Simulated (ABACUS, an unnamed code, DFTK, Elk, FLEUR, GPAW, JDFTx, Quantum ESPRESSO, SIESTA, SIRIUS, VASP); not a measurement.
One calculation of KBr, 12 ways

```
Br K
1.0
     0.00000    3.30000    3.30000
     3.30000    0.00000    3.30000
     3.30000    3.30000    0.00000
Br K
1 1
Direct
  0.50000 0.50000 0.50000
  0.00000 0.00000 0.00000
```

Alike in all runs: task equation of state; functional PBE; k mesh 7 × 7 × 7; occupations fermi-dirac, width 0.05 eV; no spin polarisation; no spin-orbit coupling.

```csv
program and potentials,plane-wave cutoff (eV),notes,equilibrium volume (Å³/atom),bulk modulus (GPa)
"SIESTA, files PseudoDojo sr-pbe-0.4.1-standard, DZP (energy shift 0.003 Ry; two zetas on semicore shells; d shell added on K)",-,atomic basis,37.82,13.8
"ABACUS, PseudoDojo NC SR 0.4.1 PBE standard, plane waves",1007,-,37.66,13.5
"JDFTx, PseudoDojo-SR-PBE-0.5-standard",1007,-,37.66,13.5
"SIRIUS, PseudoDojo 0.4.1 PBE standard (scalar relativistic)",1030,-,37.66,13.5
"unnamed code, unnamed-code PAW (earlier soft set)",420,-,37.69,13.5
"unnamed code, all-electron LAPW, scalar-relativistic",-,-,37.68,13.5
"GPAW, GPAW PAW data sets (gpaw-data 1.2.1)",600,-,37.67,13.5
"DFTK, PseudoDojo SR PBE 0.4.1 standard (PBE)",1007,-,37.66,13.5
"Quantum ESPRESSO, SSSP 1.3 efficiency PBE",816,-,37.67,13.5
"VASP, PBE PAW files Br, K_sv, 520 eV",520,-,37.81,13.4
"FLEUR, all-electron, FLAPW",-,-,37.68,13.6
"Elk, all-electron APW+lo, large basis",-,-,37.68,13.4
```

The equilibrium volume spans 37.66 (JDFTx, PseudoDojo-SR-PBE-0.5-standard) to 37.82 Å³/atom (SIESTA, files PseudoDojo sr-pbe-0.4.1-standard, DZP (energy shift 0.003 Ry; two zetas on semicore shells; d shell added on K)), with all-electron results at 37.68. The bulk modulus spans 13.4 (VASP, PBE PAW files Br, K_sv, 520 eV) to 13.8 GPa (SIESTA, files PseudoDojo sr-pbe-0.4.1-standard, DZP (energy shift 0.003 Ry; two zetas on semicore shells; d shell added on K)), with all-electron results at 13.4 to 13.6. Rows in atomic bases carry the error of their basis and grid, which can be large.

The functional is the same throughout but for its coding, so the spread measures potentials, basis and numerics; runs on potential files found faulty are left out.

Cost (inputs of 2 atoms): PBE equation of state in the unnamed code (2 runs), 10 to 16 s each on one thread. The hosts were shared, so the times are rough. The unnamed code was a development build. Quantum ESPRESSO was version 7.5.
